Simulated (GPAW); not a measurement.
Bi:

```
Bi
1.0
    -1.98143    1.98143    1.98143
     1.98143   -1.98143    1.98143
     1.98143    1.98143   -1.98143
Bi
1
Direct
  0.00000 0.00000 0.00000
```

This isn't the form of Bi at room conditions, which is rhombohedral.

- Program: GPAW 26.7.0
- Task: relaxation of cell and atoms
- Functional: RPBE
- Potentials or basis: the program's PAW data sets (release 1.2.1) made for this functional
- Cutoff: 600 eV
- Basis: pw
- k mesh: 9 × 9 × 9
- Occupations: fermi-dirac, width 0.05 eV
- Spin: no spin polarisation

At the start: pressure 2.2 GPa; volume 31.12 Å³/atom.

Q: How do energy, volume and symmetry change on relaxing?

A: Over 3 steps the energy falls by 8.4 meV/atom and the volume is 32.36 Å³/atom (+4.0 %); space group Im-3m (No. 229, to 0.05 Å).

Step by step:
```tsv
step	energy change (eV)	largest force (eV/Å)	pressure (GPa)	volume (Å³)
1	0.0000	0.0000	2.17	31.12
2	-0.0059	0.0000	1.15	31.68
3	-0.0084	0.0000	0.06	32.36
```

Final structure:
```cif
data_structure
_symmetry_space_group_name_H-M 'P 1'
_symmetry_Int_Tables_number 1
_cell_length_a 3.4772
_cell_length_b 3.4772
_cell_length_c 3.4772
_cell_angle_alpha 109.471
_cell_angle_beta 109.471
_cell_angle_gamma 109.471
_cell_volume 32.36
loop_
_atom_site_label
_atom_site_type_symbol
_atom_site_fract_x
_atom_site_fract_y
_atom_site_fract_z
_atom_site_occupancy
Bi1 Bi 0.00000 0.00000 0.00000 1
```

Caveat: the real-space grid changes only in steps as the cell moves.

Run time: the RPBE cell relaxation behind this took 23 s of wall time on one thread of Arm Neoverse V1. The host was shared with other jobs.
